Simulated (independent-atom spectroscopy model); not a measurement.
Calculated for a thin film: kinematic factor at the mean atomic weight, Rutherford cross section in the laboratory frame with L'Ecuyer screening, area = atoms × cross section. Energy loss, isotope splitting and nuclear resonances are left out, resolution is ideal, and atoms about as light as the ion give no peak. Conditions: 2 MeV ⁴He ions, scattering angle 150°.

Question: Which composition gives this spectrum?

```csv
energy (keV),relative intensity
1581,18.2
1655,100.0
1730,87.5
```

In this model the signal per atom, relative to the largest, is 0.415 for the peak at 1581, 0.571 for the peak at 1655, 1.00 for the peak at 1730.

A. Cu₂Rh₄Se₃
B. Cu₂RhSe₄
C. Cu₂RhSe₃
D. CuRh₂Se₄

Answer: D. Assignments: 1581 Cu, 1655 Se, 1730 Rh. Intensity over signal per atom gives Cu 18.2/0.415 ≈ 44, Se 100.0/0.571 ≈ 180, Rh 87.5/1.00 ≈ 88, in the ratio 1 : 4 : 2.
